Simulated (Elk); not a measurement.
**Find the missing element**

Cell vectors (Å):

```
3.9361 0.0000 0.0000
0.0000 3.9361 0.0000
0.0000 0.0000 3.9361
```

```tsv
atom	a	b	c
X	0.0000	0.0000	0.0000
Te	0.5000	0.5000	0.5000
```

Theory: PBEsol, all-electron APW+lo in Elk 11.2.3 with local patches, scalar-relativistic. k mesh 8×8×8, Fermi-Dirac smearing of 0.054 eV, RKmax 7.5, momentum cutoff 8 bohr⁻¹.

Directional Compton profiles J(p) of the electrons in bands (cores left out) of a crystal in the impulse approximation, Kohn-Sham momentum density, no correlation correction, a cell; Cartesian axes as in the cell vectors.

```
Directions : 100, 110, 111
```

```
momentum (bohr⁻¹)  profile first (bohr)
                0                    12
             0.25                 10.73
              0.5                 9.027
             0.75                 6.853
                1                  4.12
             1.25                 2.731
              1.5                 2.174
             1.75                 1.865
                2                 1.558
             2.25                 1.356
              2.5                 1.158
             2.75                 0.948
                3                  0.78
             3.25                 0.628
              3.5                 0.485
             3.75                 0.367
                4                 0.273
```

Problem. All X atoms are one element. Which one was computed?

Solution. La; the crystal is LaTe (Pm-3m, a database entry that needn't be its stable phase).

Known limits: this read-out of Elk was held against a second program or published values on a few crystals only; momentum cutoff trims the tails of tight shells; anisotropy of a metal carries mesh noise.

Time and hardware: the Elk run behind this (2 atoms in its input, one SCF iteration) took 69 s (wall time) on 2 threads of Arm Neoverse V2. Launch command: `OMP_NUM_THREADS=2 elk`. The host was shared, so the time is rough.
